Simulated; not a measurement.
# MgTe (Fm-3m): settings compared, part 2 of 2

### Step 3. Relaxation of cell and atoms, revPBE

The input, input.yaml:

```yaml
crystal:
  lattice:
    - [0.0, 2.97239522, 2.97239522]
    - [2.97239522, 0.0, 2.97239522]
    - [2.97239522, 2.97239522, 0.0]
  atoms:
    - { symbol: Te, position: [0.5, 0.5, 0.5] }
    - { symbol: Mg, position: [0.0, 0.0, 0.0] }
hamiltonian:
  xc: revpbe
  pseudopotentials: { kind: paw }
kpoints:
  mp_grid: { grid: [8, 8, 8] }
scf:
  occupations: { method: fermi_dirac, width: 0.05 }
output:
  forces: true
  stress: true
  eigenvalues: true
relax:
  f_tol: 0.01
  max_steps: 40
  cell: { stress_tol: 0.05 }
```

Potentials or basis: built-in PAW.

Started as:

```
$ dft run input.yaml --threads 2 --pin off --max-ram 5632MiB --backend cpu --events-out ev --progress --plain --runs-dir out
```

The program printed:

```text
Warning: RAYON_NUM_THREADS=2 ignored (pool sized by the plan → 2); use --threads N
Engine: dft, aarch64-unknown-linux-gnu
Pseudopotentials: kind: paw
Pseudopotential: Te, paw, valence charge 16, recommended cutoff 420 eV (normal), Te.paw
Pseudopotential: Mg, paw, valence charge 10, recommended cutoff 420 eV (normal), Mg.paw
Functional definition: revPBE
  parameter kappa = 1.245
  parameter beta = 0.06672455060314922
  exchange = pbe_x(kappa = kappa, mu = beta*pi^2/3)
  correlation = pbe_c(beta = beta)
Crystal: 2 atoms, lattice volume = 52.523 Å³
Basis set: ecut = 420 eV, 965 PW (Γ), exchange–correlation on 60×60×60 points (8 copies of the dense FFT grid, shifted against one another)
Bands: 17, of which v1, the nominal top of the filled ones, is band 13 counted from 1 (12 counted from 0)
Symmetry: 48 space group operations
Space group: Fm-3m (ITA 225), of the structure as read, at distance tolerance 3.7e-5 Å
k-points: 29 of 512
Non-local potential: Te, projectors of the file, l = 0: 2, l = 1: 2, l = 2: 2, l = 3: 2
Non-local potential: Mg, projectors of the file, l = 0: 3, l = 1: 2, l = 2: 1
PAW form: soft (Blöchl's): semilocal exchange-correlation on the pseudo side does not see the compensation charge
PAW frozen core: Te, regenerated for the run's functional, and the local potential with it (the file was generated under x = pbe(κ = 0.804, μ = 0.2195149727645171), c = pbe(β = 0.06672455060314922))
PAW frozen core: Mg, regenerated for the run's functional, and the local potential with it (the file was generated under x = pbe(κ = 0.804, μ = 0.2195149727645171), c = pbe(β = 0.06672455060314922))
PAW one-centre angular grid: Te, 590 points (default); XC on 64 Gauss nodes
PAW one-centre angular grid: Mg, 110 points (default); XC on 64 Gauss nodes
Initial density: superposition of atomic densities (neutral atoms: chi_scale 0, normalization atom), corrected by the library's trained network
Initial wavefunctions: pseudopotential atomic-orbital guess
Functional: x = revpbe(κ = 1.245, μ = 0.2195149727645171), c = pbe(β = 0.06672455060314922)
SCF iter   1: F=—  HF=-8913.730324 eV  |F-HF|=—  |Δ(HF+E_count)|=         —  Δρ=2.14e-3  dr2=1.34e-3  ethr=1.77e-3  ⟨swp⟩=6.0  Hψ=2591  notcnv=0
preconditioner: auto → none  [insulator: Δε(μ)=0.534 eV  Ē_g=9.565 eV  σ=0.050 eV  W_gap=0.99  n_scr=14 (ndim 8)  ℏωp=14.5 eV  f_vac=0.000  D(μ)=0.00/eV (n_scr^D=0)  ε∞_Penn≈3.3]
SCF iter   2: F=—  HF=-8913.728927 eV  |F-HF|=—  |Δ(HF+E_count)|=   1.40e-3  Δρ=6.99e-4  dr2=3.79e-4  ethr=5.14e-6  ⟨swp⟩=3.2  Hψ=1252  notcnv=0
SCF iter   3: F=—  HF=-8913.728971 eV  |F-HF|=—  |Δ(HF+E_count)|=   4.39e-5  Δρ=2.51e-4  dr2=4.20e-5  ethr=1.46e-6  ⟨swp⟩=2.0  Hψ=724  notcnv=0
SCF iter   4: F=—  HF=-8913.728975 eV  |F-HF|=—  |Δ(HF+E_count)|=   4.08e-6  Δρ=8.38e-5  dr2=3.52e-6  ethr=1.62e-7  ⟨swp⟩=2.0  Hψ=749  notcnv=0
iter 5 did not close the SCF: its close was put off for the readings that it lacked (scf_convergence_deferred on its scf_iter line)
SCF iter   5: F=-8913.728979 eV  HF=-8913.728979 eV  |F-HF|=9.85e-8  |Δ(HF+E_count)|=   3.93e-6  Δρ=9.89e-6  dr2=2.53e-8  ethr=1.35e-8  ⟨swp⟩=2.6  Hψ=817  notcnv=0
SCF iter   6: F=-8913.728979 eV  HF=-8913.728979 eV  |F-HF|=1.60e-10  |Δ(HF+E_count)|=   1.13e-7  Δρ=1.11e-6  dr2=4.45e-10  ethr=9.75e-11  ⟨swp⟩=3.2  Hψ=2010  notcnv=0
SCF 1 converged in 6 iterations: F = -8913.728979 eV  dr2 = 4.45e-10
[... 18 lines left out ...]
SCF iter   2: F=—  HF=-8913.740297 eV  |F-HF|=—  |Δ(HF+E_count)|=   1.59e-5  Δρ=1.01e-4  dr2=5.88e-6  ethr=2.11e-7  ⟨swp⟩=2.0  Hψ=839  notcnv=0
SCF iter   3: F=—  HF=-8913.740297 eV  |F-HF|=—  |Δ(HF+E_count)|=   5.94e-7  Δρ=4.45e-5  dr2=8.46e-7  ethr=2.26e-8  ⟨swp⟩=2.0  Hψ=609  notcnv=0
SCF iter   4: F=-8913.740298 eV  HF=-8913.740298 eV  |F-HF|=1.13e-8  |Δ(HF+E_count)|=   5.56e-7  Δρ=7.94e-6  dr2=4.42e-8  ethr=7.69e-10  ⟨swp⟩=7.0  Hψ=2450  notcnv=0
SCF 3 converged in 4 iterations: F = -8913.740298 eV  dr2 = 4.42e-8
relax step   3: F+E_penalty+E_count = -8913.74029798 eV  Δ(F+E_penalty+E_count) = -9.812e-4 eV  max|allowed force component| = 8.612e-30 eV/Å  Δτ_max = 0.0000 Å  P = -0.030 GPa  Ω = 54.638 Å³  energy of the carried Pulay correction = -1.852e-4 eV  (4 SCF iters, dr2 threshold 2.00e-7 eV, accepted)
Initial wavefunctions: pseudopotential atomic-orbital guess (no wavefunctions were taken with the density)
iter 1 solved again at ethr=5.99e-7 eV; its pass at ethr=3.10e-3 eV (dr2=1.56e-4 eV) is discarded
SCF iter   1: F=—  HF=-8913.739712 eV  |F-HF|=—  |Δ(HF+E_count)|=         —  Δρ=2.81e-4  dr2=1.08e-6  ethr=5.99e-7  ⟨swp⟩=3.0  Hψ=3898  notcnv=0
preconditioner: auto → none  [insulator: Δε(μ)=0.525 eV  Ē_g=9.375 eV  σ=0.050 eV  W_gap=0.99  n_scr=14 (ndim 8)  ℏωp=14.2 eV  f_vac=0.000  D(μ)=0.01/eV (n_scr^D=0)  ε∞_Penn≈3.3]
SCF iter   2: F=—  HF=-8913.740287 eV  |F-HF|=—  |Δ(HF+E_count)|=   5.75e-4  Δρ=1.40e-4  dr2=2.37e-7  ethr=4.17e-9  ⟨swp⟩=2.1  Hψ=815  notcnv=0
SCF iter   3: F=—  HF=-8913.740472 eV  |F-HF|=—  |Δ(HF+E_count)|=   1.85e-4  Δρ=1.74e-5  dr2=2.94e-8  ethr=9.12e-10  ⟨swp⟩=2.3  Hψ=750  notcnv=0
SCF iter   4: F=—  HF=-8913.740475 eV  |F-HF|=—  |Δ(HF+E_count)|=   2.56e-6  Δρ=3.57e-6  dr2=4.00e-10  ethr=1.13e-10  ⟨swp⟩=2.1  Hψ=742  notcnv=0
SCF iter   5: F=-8913.740475 eV  HF=-8913.740475 eV  |F-HF|=2.38e-10  |Δ(HF+E_count)|=   1.17e-7  Δρ=2.57e-7  dr2=1.12e-11  ethr=1.00e-12  ⟨swp⟩=5.4  Hψ=2807  notcnv=0
SCF 4 converged in 5 iterations: F = -8913.740475 eV  dr2 = 1.12e-11
relax step   4: F+E_penalty+E_count = -8913.74047483 eV  Δ(F+E_penalty+E_count) = -1.769e-4 eV  max|allowed force component| = 1.404e-29 eV/Å  Δτ_max = 0.0000 Å  P = -0.031 GPa  Ω = 54.638 Å³  stress off target by 3.10e-2 GPa  SCF on the basis re-selected at this cell (its energy is not comparable with the rows above)  (5 SCF iters)
basis re-selected at this cell: Δ(F+E_penalty+E_count) = -1.769e-4 eV, ΔP = -0.001 GPa vs the last step (what re-selecting the basis moved, of the pressure what is left beyond the Pulay correction that the steps carried, after the strain that the cell walked since its last selection, with what the two solves' SCF thresholds leave and, on support functions, any second-order correction that the steps lacked; it is no measure of the basis error at this ecutwfc). This SCF's stress stands 3.10e-2 GPa from its target on what of the cell is left free (relax.cell.stress_tol is 5.00e-2 GPa) and its largest allowed force component is 1.40e-29 eV/Å (relax.f_tol is 1.00e-2 eV/Å): within both
SCF converged after 5 iterations
Free energy (F): -8913.740475 eV
Harris-Foulkes:  -8913.740475 eV  (|F-HF|=2.38e-10)
Internal energy: -8913.740387 eV  (E = F + TS)
E sigma→0 (E₀):  -8913.740431 eV
Entropy (-TS):   -0.000088 eV (-0.044 meV/atom)
Fermi energy:    7.568272 eV
--- Per-component energies (eV) ---
  E_band       = -610.710899
  E_kinetic    = 256.087862
  E_local      = -2837.724266  (includes V_loc(G=0)·N_el)
  E_nonlocal   = -215.172269
  E_hartree    = 1368.530682
  E_xc         = -153.488257
  E_vxc        = -141.549236  (∫ρ·V_xc dr)
  E_paw        = -4964.168204  (= ΣΔE_a)
  E_vpaw       = -409.414220  (= ΣTr[D̂ρ^β])
  E_aug_tail   = -0.000172  (compensation charges beyond the density's cutoff)
  E_ewald      = -2367.759579
  E_core_change = -0.046184  (= ΣΔE_core)
  E_smearing   = -0.000088  (= −TS)
  E_closure    = -0.000000  (closes the sum)
  Σ components = -8913.740475   (vs F -8913.740475, Δ=0.00e0)
--- Forces (eV/Å), atoms counted from 1 ---
  atom   1  Te     0.00000000    -0.00000000     0.00000000
  atom   2  Mg    -0.00000000     0.00000000    -0.00000000
  max |Σ_I F_I| component: 2.77e-29 eV/Å
--- Stress (GPa, compression-positive) ---
       -0.031045      -0.000000       0.000000
       -0.000000      -0.031045      -0.000000
        0.000000      -0.000000      -0.031045
  P = ⅓ Tr σ = -0.0310 GPa (-0.310 kbar)
--- Band table (eV; the first three rows and the last of 29) ---
  k-point 0: bands = ["-69.0312", "-35.6449", "-35.6449", "-35.6449", "-28.4014", "-28.4014", "-28.3918", "-28.3918", "-28.3918", "-3.9221", "7.2667", "7.2667", "7.2667", "9.3310", "13.3364", "13.3364", "13.3364"]
  k-point 1: bands = ["-69.0312", "-35.6450", "-35.6450", "-35.6450", "-28.4014", "-28.4014", "-28.3917", "-28.3917", "-28.3917", "-3.8013", "6.1002", "7.1835", "7.1835", "10.2186", "13.1356", "13.4713", "13.4713"]
  k-point 2: bands = ["-69.0312", "-35.6453", "-35.6450", "-35.6450", "-28.4013", "-28.4013", "-28.3915", "-28.3912", "-28.3912", "-3.4745", "4.4441", "7.0051", "7.0051", "10.6784", "12.6706", "12.6706", "13.6318"]
  k-point 28: bands = ["-69.0311", "-35.6454", "-35.6454", "-35.6453", "-28.4018", "-28.4007", "-28.3910", "-28.3910", "-28.3895", "-2.5347", "4.2272", "4.2272", "4.6825", "10.4820", "12.5367", "13.6925", "13.6925"]
--- Relaxed structure (3 steps of the walk, 3 accepted, 1 SCFs on fresh bases) ---
  F+E_penalty+E_count = -8913.74047483 eV   max|allowed force component| = 1.404e-29 eV/Å   (the final SCF, on the basis selected at the relaxed cell)
  cell:  # Å, volume = 54.6383 Å³
    - [5.159064183306784e-34, 3.01177366638429, 3.01177366638429]
    - [3.01177366638429, 0.0, 3.01177366638429]
    - [3.01177366638429, 3.01177366638429, 5.159064183306784e-34]
  atoms:
    - { symbol: Te, position: [0.5, 0.5, 0.5] }
    - { symbol: Mg, position: [-6.749361632087192e-37, -6.749361632627384e-37, 2.0923021060231473e-35] }
```

Wall time 3.4 s (2 threads of Arm Neoverse V2, shared host); peak memory 0.31 GiB.

Results:

| Item | Value |
| --- | --- |
| Free energy | -8913.7405 eV |
| Relaxed volume | 27.32 Å³/atom |
| Relaxed cell | a = 4.259 Å, b = 4.259 Å, c = 4.259 Å, α = 60.00°, β = 60.00°, γ = 60.00° |
| Space group after relaxing (to 0.05 Å) | Fm-3m (No. 225) |
| Energy gained by relaxing | 5.7 meV/atom |
| Ionic steps | 4 |
| Pressure after relaxing | 0.0 GPa |
| Band gap on the k mesh | 0.53 eV, indirect (least direct gap 2.06 eV) |

The path:
```tsv
step	energy change (eV)	largest force (eV/Å)	volume (Å³)
1	0.0000	0.0000	52.52
2	-0.0103	0.0000	55.22
3	-0.0113	0.0000	54.64
4	-0.0115	0.0000	54.64
```

Final structure:
```
Te Mg
1.0
     0.00000    3.01177    3.01177
     3.01177    0.00000    3.01177
     3.01177    3.01177    0.00000
Te Mg
1 1
Direct
  0.50000 0.50000 0.50000
  0.00000 0.00000 0.00000
```

Levels at points of the mesh, in eV from the valence-band top:
```csv
k point,band 11,band 12,band 13,band 14,band 15,band 16
"(0.00, 0.00, 0.00)",0.00,0.00,0.00,2.06,6.07,6.07
"(0.00, 0.00, -0.50)",-4.61,-0.47,-0.47,3.21,4.49,4.49
"(0.00, -0.50, -0.50)",-3.86,-1.71,-1.71,0.53,3.25,9.85
```

Caveat: the plane-wave basis is chosen anew once the cell has moved, so the energies of steps on either side of that aren't comparable; spin-orbit coupling is left out, which moves the levels of the heavy elements; the PAW data sets come from PBE, with cores solved anew for the run's functional, which leaves a small shift of forces and pressure. A k mesh can miss the band edges.

### Step 4. Relaxation of cell and atoms, BLYP

input.yaml: that of step 3 with these lines changed.

```diff
@@ -9,3 +9,3 @@
 hamiltonian:
-  xc: revpbe
+  xc: blyp
   pseudopotentials: { kind: paw }
```

Potentials or basis: built-in PAW.

Started as:

```
$ dft run input.yaml --threads 2 --pin off --max-ram 5632MiB --backend cpu --events-out ev --progress --plain --runs-dir out
```

The program printed:

```text
Warning: RAYON_NUM_THREADS=2 ignored (pool sized by the plan → 2); use --threads N
[... 4 set-up lines as earlier in the session ...]
Functional definition: BLYP
  parameter beta = 0.0042
  parameter a = 0.04918
  parameter b = 0.132
  parameter c = 0.2533
  parameter d = 0.349
  exchange = b88_x(beta = beta)
  correlation = lyp_c(a = a, b = b, c = c, d = d)
Crystal: 2 atoms, lattice volume = 52.523 Å³
Basis set: ecut = 420 eV, 965 PW (Γ), exchange–correlation on 60×60×60 points (8 copies of the dense FFT grid, shifted against one another)
Bands: 17, of which v1, the nominal top of the filled ones, is band 13 counted from 1 (12 counted from 0)
[... 2 set-up lines as earlier in the session ...]
k-points: 29 of 512
[... 9 set-up lines as earlier in the session ...]
Functional: x = b88, c = lyp
SCF iter   1: F=—  HF=-8925.714753 eV  |F-HF|=—  |Δ(HF+E_count)|=         —  Δρ=4.19e-3  dr2=1.33e-2  ethr=1.77e-3  ⟨swp⟩=6.0  Hψ=2619  notcnv=0
preconditioner: auto → none  [insulator: Δε(μ)=0.578 eV  Ē_g=9.677 eV  σ=0.050 eV  W_gap=0.99  n_scr=14 (ndim 8)  ℏωp=14.5 eV  f_vac=0.000  D(μ)=0.00/eV (n_scr^D=0)  ε∞_Penn≈3.2]
SCF iter   2: F=—  HF=-8925.710020 eV  |F-HF|=—  |Δ(HF+E_count)|=   4.73e-3  Δρ=1.60e-3  dr2=8.73e-4  ethr=5.10e-5  ⟨swp⟩=2.0  Hψ=1095  notcnv=0
SCF iter   3: F=—  HF=-8925.709666 eV  |F-HF|=—  |Δ(HF+E_count)|=   3.54e-4  Δρ=6.05e-4  dr2=1.60e-4  ethr=3.36e-6  ⟨swp⟩=2.0  Hψ=748  notcnv=0
SCF iter   4: F=—  HF=-8925.709647 eV  |F-HF|=—  |Δ(HF+E_count)|=   1.85e-5  Δρ=5.97e-5  dr2=2.20e-6  ethr=6.17e-7  ⟨swp⟩=2.9  Hψ=875  notcnv=0
[... 49 lines left out ...]
SCF converged after 6 iterations
Free energy (F): -8925.740334 eV
Harris-Foulkes:  -8925.740334 eV  (|F-HF|=2.36e-11)
Internal energy: -8925.740175 eV  (E = F + TS)
E sigma→0 (E₀):  -8925.740254 eV
Entropy (-TS):   -0.000159 eV (-0.079 meV/atom)
Fermi energy:    7.533288 eV
--- Per-component energies (eV) ---
  E_band       = -610.922622
  E_kinetic    = 257.684661
  E_local      = -2868.358748  (includes V_loc(G=0)·N_el)
  E_nonlocal   = -220.034288
  E_hartree    = 1383.564573
  E_xc         = -151.067399
  E_vxc        = -138.428747  (∫ρ·V_xc dr)
  E_paw        = -4979.169343  (= ΣΔE_a)
  E_vpaw       = -408.914494  (= ΣTr[D̂ρ^β])
  E_aug_tail   = -0.000189  (compensation charges beyond the density's cutoff)
  E_ewald      = -2348.334085
  E_core_change = -0.025356  (= ΣΔE_core)
  E_smearing   = -0.000159  (= −TS)
  E_closure    = 0.000000  (closes the sum)
  Σ components = -8925.740334   (vs F -8925.740334, Δ=0.00e0)
--- Forces (eV/Å), atoms counted from 1 ---
  atom   1  Te     0.00000000    -0.00000000    -0.00000000
  atom   2  Mg    -0.00000000     0.00000000     0.00000000
  max |Σ_I F_I| component: 2.47e-29 eV/Å
--- Stress (GPa, compression-positive) ---
        0.001566      -0.000000      -0.000000
       -0.000000       0.001566      -0.000000
       -0.000000      -0.000000       0.001566
  P = ⅓ Tr σ = 0.0016 GPa (0.016 kbar)
--- Band table (eV; the first three rows and the last of 29) ---
  k-point 0: bands = ["-69.1811", "-36.1263", "-36.1263", "-36.1263", "-28.1870", "-28.1870", "-28.1771", "-28.1771", "-28.1771", "-3.7979", "7.2583", "7.2583", "7.2583", "9.1638", "13.5833", "13.5833", "13.5833"]
  k-point 1: bands = ["-69.1811", "-36.1264", "-36.1263", "-36.1263", "-28.1870", "-28.1870", "-28.1771", "-28.1770", "-28.1770", "-3.6858", "6.1302", "7.1853", "7.1853", "10.0731", "13.3677", "13.6409", "13.6409"]
  k-point 2: bands = ["-69.1811", "-36.1266", "-36.1264", "-36.1264", "-28.1869", "-28.1869", "-28.1769", "-28.1766", "-28.1766", "-3.3845", "4.5528", "7.0268", "7.0268", "10.7277", "12.7424", "12.7424", "13.4886"]
  k-point 28: bands = ["-69.1811", "-36.1267", "-36.1267", "-36.1266", "-28.1873", "-28.1863", "-28.1764", "-28.1764", "-28.1751", "-2.5424", "4.4496", "4.4496", "4.7864", "10.3160", "12.5504", "13.9466", "13.9466"]
--- Relaxed structure (4 steps of the walk, 4 accepted, 1 SCFs on fresh bases) ---
  F+E_penalty+E_count = -8925.74033383 eV   max|allowed force component| = 1.290e-29 eV/Å   (the final SCF, on the basis selected at the relaxed cell)
  cell:  # Å, volume = 56.0054 Å³
    - [-1.7833802115134566e-34, 3.0366871526339603, 3.0366871526339603]
    - [3.0366871526339603, -2.0381488131582358e-34, 3.0366871526339603]
    - [3.0366871526339603, 3.0366871526339603, -3.311991821382133e-34]
  atoms:
    - { symbol: Te, position: [0.5, 0.5, 0.5] }
    - { symbol: Mg, position: [-2.3622765713021539e-35, 4.7245531424751544e-36, 4.252097828356854e-35] }
```

Wall time 3.9 s (2 threads of Arm Neoverse V2, shared host); peak memory 0.32 GiB.

Results:

| Property | Result |
| --- | --- |
| Free energy | -8925.7403 eV |
| Relaxed volume | 28.00 Å³/atom |
| Relaxed cell | a = 4.295 Å, b = 4.295 Å, c = 4.295 Å, α = 60.00°, β = 60.00°, γ = 60.00° |
| Space group after relaxing (to 0.05 Å) | Fm-3m (No. 225) |
| Energy gained by relaxing | 15.3 meV/atom |
| Ionic steps | 5 |
| Pressure after relaxing | 0.0 GPa |
| Band gap on the k mesh | 0.46 eV, indirect (least direct gap 1.91 eV) |

Step by step:
| step | energy change (eV) | largest force (eV/Å) | volume (Å³) |
| --- | --- | --- | --- |
| 1 | 0.0000 | 0.0000 | 52.52 |
| 2 | -0.0282 | 0.0000 | 56.96 |
| 3 | -0.0303 | 0.0000 | 56.10 |
| 4 | -0.0303 | 0.0000 | 56.01 |
| 5 | -0.0307 | 0.0000 | 56.01 |

Final structure:
```xyz
2
Lattice="0.0000 3.0367 3.0367 3.0367 0.0000 3.0367 3.0367 3.0367 0.0000" Properties=species:S:1:pos:R:3 pbc="T T T"
Te    3.0367    3.0367    3.0367
Mg    0.0000    0.0000    0.0000
```

Levels at points of the mesh, in eV from the valence-band top:
| k point | band 10 | band 11 | band 12 | band 13 | band 14 | band 15 | band 16 | band 17 |
| --- | --- | --- | --- | --- | --- | --- | --- | --- |
| (0.00, 0.00, 0.00) | -11.06 | 0.00 | 0.00 | 0.00 | 1.91 | 6.32 | 6.32 | 6.32 |
| (0.00, 0.00, -0.50) | -10.10 | -4.38 | -0.42 | -0.42 | 3.45 | 4.58 | 4.58 | 5.83 |
| (0.00, -0.50, -0.50) | -9.83 | -3.59 | -1.59 | -1.59 | 0.46 | 3.67 | 9.68 | 9.68 |

Caveat: the plane-wave basis is chosen anew once the cell has moved, so the energies of steps on either side of that aren't comparable; spin-orbit coupling is left out, which moves the levels of the heavy elements; the PAW data sets come from PBE, with cores solved anew for the run's functional, which leaves a small shift of forces and pressure.

### Step 5. Summary

| level | gap on the mesh (eV) | pressure (GPa) | relaxed volume (Å³/atom) |
| --- | --- | --- | --- |
| RPBE | 0.53 | 0.0 | 27.50 |
| revPBE | 0.53 | 0.0 | 27.32 |
| BLYP | 0.46 | 0.0 | 28.00 |

Alike in all rows: task relaxation of cell and atoms; potentials or basis built-in PAW; no spin polarisation; cell relaxed; k mesh 8 × 8 × 8; cutoff (eV) 420; smearing fermi-dirac 0.05 eV.

Caveats: the plane-wave basis is chosen anew once the cell has moved, so the energies of steps on either side of that aren't comparable; spin-orbit coupling is left out, which moves the levels of the heavy elements; the PAW data sets come from PBE, with cores solved anew for the run's functional, which leaves a small shift of forces and pressure.

Total energies depend on the potentials used, so only differences within one code and one set of settings carry meaning.
